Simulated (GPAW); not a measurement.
Crystal: Li2S.

```xyz
3
Lattice="0.0000 2.8445 2.8445 2.8445 0.0000 2.8445 2.8445 2.8445 0.0000" Properties=species:S:1:pos:R:3 pbc="T T T"
S     0.0000    0.0000    0.0000
Li    4.2668    4.2668    4.2668
Li    1.4223    1.4223    1.4223
```

```yaml
Program: GPAW 26.7.0
Task: single point
Functional: PBEsol
Potentials_or_basis: PAW data sets generated in the run's folder for this functional
Cutoff: 800 eV
Basis: pw
k_mesh: 8 × 8 × 8
Occupations: fermi-dirac, width 0.05 eV
Spin: no spin polarisation
```

On this cell: pressure -0.6 GPa; largest force zero by symmetry; band gap on the k mesh 3.21 eV, indirect (least direct gap 4.11 eV).

The same run follows on a disturbed copy (atoms moved at random, drawn with an rms of 0.05 Å):

```
S Li
1.0
     0.00000    2.84450    2.84450
     2.84450    0.00000    2.84450
     2.84450    2.84450    0.00000
S Li
1 2
Direct
  0.00031 0.99598 0.01572
  0.73735 0.74867 0.74925
  0.24848 0.25826 0.24479
```

**Question.** What does the disturbed cell give?

**Answer.** The energy moves by +5.1 meV/atom; pressure -0.4 GPa; largest force 0.288 eV/Å; band gap on the k mesh 3.16 eV, indirect (least direct gap 4.06 eV).

Forces in eV/Å, atoms in the order of the input:
```
S   -0.095 -0.271  0.012
Li   0.073  0.169  0.087
Li   0.022  0.102 -0.098
```

Stress tensor (GPa, compression positive):
```
-0.41 -0.14 -0.08
-0.14 -0.49 -0.06
-0.08 -0.06 -0.36
```

A k mesh can miss the band edges.

Time and hardware: of two timed runs behind this (PBEsol single point; inputs of 3 atoms), the shorter took 14 s of wall time and the longer 99 s, on one thread of Arm Neoverse V2. The hosts were shared, so the times are rough.
